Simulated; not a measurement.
# What moves the field gradients of Hg3AsS4Cl?

Cell of run 1: a measured structure from the Crystallography Open Database (COD), taken as it stands.

Space group P6_3mc (No. 186); a = 7.4310, c = 9.0030 Å, γ = 120.00°.

| site | Wyckoff | site symmetry | x | y | z |
| --- | --- | --- | --- | --- | --- |
| Hg | 6c | .m. | 0.4959 | 0.9918 | 0.2473 |
| As | 2a | 3m. | 0.0000 | 0.0000 | 0.2246 |
| S9 | 6c | .m. | 0.2972 | 0.1486 | 0.3614 |
| S15 | 2b | 3m. | 0.3333 | 0.6667 | 0.1086 |
| Cl | 2b | 3m. | 0.6667 | 0.3333 | 0.0280 |

One atom of each set is listed.

Relaxed positions (PBE, cell held):

Hg (0.4964, 0.9929, 0.2451)
As (0.0000, 0.0000, 0.2255)
S9 (0.2971, 0.1485, 0.3658)
S15 (0.3333, 0.6667, 0.1013)
Cl (0.6667, 0.3333, 0.0280)

All runs are DFT with the program (plane waves and PAW, scalar-relativistic unless spin–orbit coupling is named, Γ-centred meshes, Fermi–Dirac smearing where given) in this cell.

Run 1: PBE, atoms as given; 420 eV, 5×5×3 k-points, smearing 0.02 eV.
Run 2: PBE, atoms relaxed; 420 eV, 5×5×3 k-points, smearing 0.02 eV.
Run 3: r2SCAN, at the relaxed atoms; 500 eV, 5×5×3 k-points, smearing 0.02 eV.
Run 4: PBE with spin–orbit coupling, at the relaxed atoms; 420 eV, 5×5×3 k-points, smearing 0.02 eV.

| run | Hg V_zz (η) | S9 V_zz (η) | S15 V_zz (η) |
| --- | --- | --- | --- |
| 1 | 38.5 (0.33) | 9.55 (0.73) | -4.34 (0.00) |
| 2 | ? | ? | ? |
| 3 | 40.7 (0.35) | 9.94 (0.57) | -3.71 (0.00) |
| 4 | 35.5 (0.34) | 9.25 (0.63) | -3.50 (0.00) |

V_zz in 10²¹ V/m²; 3 of the 5 sets of like atoms are followed.

Task: Estimate the row of run 2.

Result: Hg: 36.0 (0.34); S9: 9.37 (0.61); S15: -3.44 (0.00). It lies nearest to run 4, from whose tensors on these sites it differs by 0.45 at most (largest principal value of the difference, on Hg). Taken one at a time, the functional (r2SCAN with its higher cutoff) moves the tensors on these sites by up to 4.73 (largest principal value of the change, on Hg), the positions of the atoms (as given or relaxed) by 3.09 (Hg), spin–orbit coupling by 0.45 (Hg).

In runs 1, 3 the atoms aren't at the calculated equilibrium (largest force 0.50, 0.38 eV/Å).

Timing: 4 timed runs behind this (inputs of 18 atoms) took 56 s to 9.7 min of wall time each, on one thread of AMD EPYC 7R13 (Zen 3). Launch command: `dft run input.yaml --threads 1 --pin off --max-ram 3072MiB --backend cpu --events-out ev --progress --plain --runs-dir out`. The hosts were shared, so the times are rough. The program was a development build.
